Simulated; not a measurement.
# SnTe (Fm-3m): further runs, part 2 of 2

Earlier steps stand in the parts before.

**3. Relaxation of cell and atoms, revPBE+D4**

input.yaml reads:

```yaml
crystal:
  lattice:
    - [0.0, 3.15085, 3.15085]
    - [3.15085, 0.0, 3.15085]
    - [3.15085, 3.15085, 0.0]
  atoms:
    - { symbol: Te, position: [0.5, 0.5, 0.5] }
    - { symbol: Sn, position: [0.0, 0.0, 0.0] }
hamiltonian:
  xc: revpbe
  pseudopotentials: { kind: paw }
  dispersion: d4
kpoints:
  mp_grid: { grid: [7, 7, 7] }
scf:
  occupations: { method: fermi_dirac, width: 0.05 }
output:
  forces: true
  stress: true
relax:
  f_tol: 0.01
  max_steps: 40
  cell: { stress_tol: 0.05 }
```

Potentials or basis: built-in PAW.

Launch:

```sh
dft run input.yaml --threads 2 --pin off --max-ram 5120MiB --backend cpu --events-out ev --progress --plain --runs-dir out
```

Log:

```text
Warning: RAYON_NUM_THREADS=2 ignored (pool sized by the plan → 2); use --threads N
Engine: dft, aarch64-unknown-linux-gnu
Pseudopotentials: kind: paw
Pseudopotential: Te, paw, valence charge 16, recommended cutoff 420 eV (normal), Te.paw
Pseudopotential: Sn, paw, valence charge 14, recommended cutoff 420 eV (normal), Sn.paw
Functional definition: revPBE
  parameter kappa = 1.245
  parameter beta = 0.06672455060314922
  exchange = pbe_x(kappa = kappa, mu = beta*pi^2/3)
  correlation = pbe_c(beta = beta)
Crystal: 2 atoms, lattice volume = 62.562 Å³
Basis set: ecut = 420 eV, 1243 PW (Γ), exchange–correlation on 60×60×60 points (8 copies of the dense FFT grid, shifted against one another)
Bands: 19, of which v1, the nominal top of the filled ones, is band 15 counted from 1 (14 counted from 0)
Symmetry: 48 space group operations
Space group: Fm-3m (ITA 225), of the structure as read, at distance tolerance 4.0e-5 Å
k-points: 20 of 343
Non-local potential: Te, projectors of the file, l = 0: 2, l = 1: 2, l = 2: 2, l = 3: 2
Non-local potential: Sn, projectors of the file, l = 0: 2, l = 1: 2, l = 2: 2, l = 3: 2
PAW form: soft (Blöchl's): semilocal exchange-correlation on the pseudo side does not see the compensation charge
PAW frozen core: Te, regenerated for the run's functional, and the local potential with it (the file was generated under x = pbe(κ = 0.804, μ = 0.2195149727645171), c = pbe(β = 0.06672455060314922))
PAW frozen core: Sn, regenerated for the run's functional, and the local potential with it (the file was generated under x = pbe(κ = 0.804, μ = 0.2195149727645171), c = pbe(β = 0.06672455060314922))
PAW one-centre angular grid: Te, 590 points (default); XC on 64 Gauss nodes
PAW one-centre angular grid: Sn, 590 points (default); XC on 64 Gauss nodes
Initial density: superposition of atomic densities (neutral atoms: chi_scale 0, normalization atom), corrected by the library's trained network
Initial wavefunctions: pseudopotential atomic-orbital guess
Functional: x = revpbe(κ = 1.245, μ = 0.2195149727645171), c = pbe(β = 0.06672455060314922)
SCF iter   1: F=—  HF=-13018.486655 eV  |F-HF|=—  |Δ(HF+E_count)|=         —  Δρ=1.50e-3  dr2=1.12e-3  ethr=1.77e-3  ⟨swp⟩=6.1  Hψ=1978  notcnv=0
preconditioner: auto → none  [insulator: Δε(μ)=0.664 eV  Ē_g=8.687 eV  σ=0.050 eV  W_gap=1.00  n_scr=14 (ndim 8)  ℏωp=14.8 eV  f_vac=0.009  D(μ)=0.00/eV (n_scr^D=0)  ε∞_Penn≈3.9]
[... 59 lines left out ...]
Free energy (F): -13018.485248 eV
Harris-Foulkes:  -13018.485248 eV  (|F-HF|=1.82e-12)
Internal energy: -13018.485169 eV  (E = F + TS)
E sigma→0 (E₀):  -13018.485208 eV
Entropy (-TS):   -0.000078 eV (-0.039 meV/atom)
Fermi energy:    9.962405 eV
--- Per-component energies (eV) ---
  E_band       = -349.406360
  E_kinetic    = 365.903087
  E_local      = -2142.013835  (includes V_loc(G=0)·N_el)
  E_nonlocal   = -344.180235
  E_hartree    = 1350.607647
  E_xc         = -508.314774
  E_vxc        = -200.417147  (∫ρ·V_xc dr)
  E_paw        = -8807.717256  (= ΣΔE_a)
  E_vpaw       = -729.913368  (= ΣTr[D̂ρ^β])
  E_aug_tail   = -0.000156  (compensation charges beyond the density's cutoff)
  E_ewald      = -2931.380603
  E_disp       = -1.380242  (pairwise vdW)
  E_core_change = -0.008803  (= ΣΔE_core)
  E_smearing   = -0.000078  (= −TS)
  E_closure    = -0.000000  (closes the sum)
  Σ components = -13018.485248   (vs F -13018.485248, Δ=0.00e0)
--- Forces (eV/Å), atoms counted from 1 ---
  atom   1  Te     0.00000000    -0.00000000    -0.00000000
  atom   2  Sn    -0.00000000    -0.00000000    -0.00000000
  max |Σ_I F_I| component: 1.56e-29 eV/Å
--- Stress (GPa, compression-positive) ---
       -0.000805      -0.000000       0.000000
       -0.000000      -0.000805      -0.000000
       -0.000000      -0.000000      -0.000805
  P = ⅓ Tr σ = -0.0008 GPa (-0.008 kbar)
--- Relaxed structure (3 steps of the walk, 3 accepted, 1 SCFs on fresh bases) ---
  F+E_penalty+E_count = -13018.48524764 eV   max|allowed force component| = 9.006e-30 eV/Å   (the final SCF, on the basis selected at the relaxed cell)
  cell:  # Å, volume = 62.1860 Å³
    - [1.146458707401508e-34, 3.144518938208883, 3.144518938208883]
    - [3.144518938208883, 2.038148813158236e-34, 3.144518938208883]
    - [3.144518938208883, 3.144518938208883, 3.8215290246716924e-35]
  atoms:
    - { symbol: Te, position: [0.5, 0.5, 0.5] }
    - { symbol: Sn, position: [-7.162985078543773e-37, 7.9588723095304e-37, 1.4325970157377086e-36] }
```

Wall time 3.4 s (2 threads of Arm Neoverse V2, shared host); peak memory 0.33 GiB.

What came out:

```
Free energy                            : -13018.4852 eV
Relaxed volume                         : 31.09 Å³/atom
Relaxed cell                           : a = 4.447 Å, b = 4.447 Å, c = 4.447 Å, α = 60.00°, β = 60.00°, γ = 60.00°
Space group after relaxing (to 0.05 Å) : Fm-3m (No. 225)
Energy gained by relaxing              : 0.2 meV/atom
Ionic steps                            : 4
Pressure after relaxing                : 0.0 GPa
```

Step by step:
| step | energy change (eV) | largest force (eV/Å) | volume (Å³) |
| --- | --- | --- | --- |
| 1 | 0.0000 | 0.0000 | 62.56 |
| 2 | -0.0004 | 0.0000 | 62.07 |
| 3 | -0.0004 | 0.0000 | 62.19 |
| 4 | -0.0003 | 0.0000 | 62.19 |

Final structure:
```cif
data_structure
_symmetry_space_group_name_H-M 'P 1'
_symmetry_Int_Tables_number 1
_cell_length_a 4.4470
_cell_length_b 4.4470
_cell_length_c 4.4470
_cell_angle_alpha 60.000
_cell_angle_beta 60.000
_cell_angle_gamma 60.000
_cell_volume 62.19
loop_
_atom_site_label
_atom_site_type_symbol
_atom_site_fract_x
_atom_site_fract_y
_atom_site_fract_z
_atom_site_occupancy
Te1 Te 0.50000 0.50000 0.50000 1
Sn1 Sn 0.00000 0.00000 0.00000 1
```

Caveat: this odd mesh misses L, where the gap lies, so gap, dielectric constants and Born charges aren't listed; the plane-wave basis is chosen anew once the cell has moved, so the energies of steps on either side of that aren't comparable; the PAW data sets come from PBE, with cores solved anew for the run's functional, which leaves a small shift of forces and pressure. The run has no spin-orbit coupling, so splittings on Te are missing.

**4. Relaxation of cell and atoms, rPW86-PBE**

input.yaml, as its differences from that of step 3:

```diff
@@ -9,5 +9,4 @@
 hamiltonian:
-  xc: revpbe
+  xc: { exchange: rpw86, correlation: pbe }
   pseudopotentials: { kind: paw }
-  dispersion: d4
 kpoints:
```

Launch:

```sh
dft run input.yaml --threads 2 --pin off --max-ram 5120MiB --backend cpu --events-out ev --progress --plain --runs-dir out
```

Wall time 3.9 s (2 threads of Arm Neoverse V2, shared host); peak memory 0.35 GiB.

The run converged. Its results:

```yaml
Free_energy: -13105.6709 eV
Relaxed_volume: 35.31 Å³/atom
Relaxed_cell: a = 4.640 Å, b = 4.640 Å, c = 4.640 Å, α = 60.00°, β = 60.00°, γ = 60.00°
Space_group_after_relaxing_to_0.05_Å: Fm-3m (No. 225)
Energy_gained_by_relaxing: 63.2 meV/atom
Ionic_steps: 5
Pressure_after_relaxing: 0.0 GPa
```

Step by step:
| step | energy change (eV) | largest force (eV/Å) | volume (Å³) |
| --- | --- | --- | --- |
| 1 | 0.0000 | 0.0000 | 62.56 |
| 2 | -0.1212 | 0.0000 | 72.17 |
| 3 | -0.1248 | 0.0000 | 70.91 |
| 4 | -0.1250 | 0.0000 | 70.62 |
| 5 | -0.1264 | 0.0000 | 70.62 |

Final structure:
```xyz
2
Lattice="0.0000 3.2806 3.2806 3.2806 0.0000 3.2806 3.2806 3.2806 0.0000" Properties=species:S:1:pos:R:3 pbc="T T T"
Te    3.2806    3.2806    3.2806
Sn    0.0000    0.0000    0.0000
```

Caveat: this odd mesh misses L, where the gap lies, so gap, dielectric constants and Born charges aren't listed; the plane-wave basis is chosen anew once the cell has moved, so the energies of steps on either side of that aren't comparable; the volume moved by +13 % from the deposited cell, more than functionals usually miss; the PAW data sets come from PBE, with cores solved anew for the run's functional, which leaves a small shift of forces and pressure. Zero-point motion and thermal expansion aren't in these numbers.

**5. Single point, PBE**

input.yaml reads:

```yaml
crystal:
  lattice:
    - [0.0, 3.15085, 3.15085]
    - [3.15085, 0.0, 3.15085]
    - [3.15085, 3.15085, 0.0]
  atoms:
    - { symbol: Te, position: [0.5, 0.5, 0.5] }
    - { symbol: Sn, position: [0.0, 0.0, 0.0] }
hamiltonian:
  xc: pbe
  pseudopotentials: { kind: paw }
kpoints:
  mp_grid: { grid: [3, 3, 3] }
scf:
  occupations: { method: fermi_dirac, width: 0.05 }
output:
  forces: true
  stress: true
  eigenvalues: true
  write_density: true
  write_potential: true
  elf: true
  volumetric_format: npy
```

Launch:

```sh
dft run input.yaml --threads 2 --pin off --max-ram 5120MiB --backend cpu --events-out ev --progress --plain --runs-dir out
```

Wall time 0.64 s (2 threads of Arm Neoverse V2, shared host); peak memory 0.3 GiB.

It converged, with:

```yaml
Free_energy: -13004.8148 eV
Pressure: 2.3 GPa
```

Levels at points of the mesh, in eV from the Fermi level:
```
           k point  band 13  band 14  band 15  band 16  band 17  band 18
(0.00, 0.00, 0.00)    -2.30    -2.30    -2.30     3.20     3.20     3.20
```

Caveat: the k mesh is coarse (spacing up to 0.58 Å⁻¹), so the values aren't converged; this odd mesh misses L, where the gap lies, so gap, dielectric constants and Born charges aren't listed. The run has no spin-orbit coupling, so splittings on Te are missing.

**6. The runs side by side**

| task | level | cell | k mesh | mesh quality | pressure (GPa) | relaxed volume (Å³/atom) |
| --- | --- | --- | --- | --- | --- | --- |
| relaxation of cell and atoms | RPBE+D3(BJ) | relaxed | 7 × 7 × 7 | not flagged | 0.0 | 25.31 |
| relaxation of cell and atoms | revPBE+D4 | relaxed | 7 × 7 × 7 | not flagged | 0.0 | 31.09 |
| relaxation of cell and atoms | rPW86-PBE | relaxed | 7 × 7 × 7 | not flagged | 0.0 | 35.31 |
| single point | PBE | as given | 3 × 3 × 3 | coarse | 2.3 | - |

Alike in all rows: potentials or basis built-in PAW; no spin polarisation; cutoff (eV) 420; smearing fermi-dirac 0.05 eV.

Caveats: some runs use coarse meshes; the plane-wave basis is chosen anew once the cell has moved, so the energies of steps on either side of that aren't comparable (some runs); the PAW data sets come from PBE, with cores solved anew for the run's functional, which leaves a small shift of forces and pressure (some runs); the volume moved by over 15 % (some runs); the volume moved by -19 % from the deposited cell, more than functionals usually miss (some runs); the volume moved by +13 % from the deposited cell, more than functionals usually miss (some runs).

Absolute energies hang on the potentials; compare differences alone.
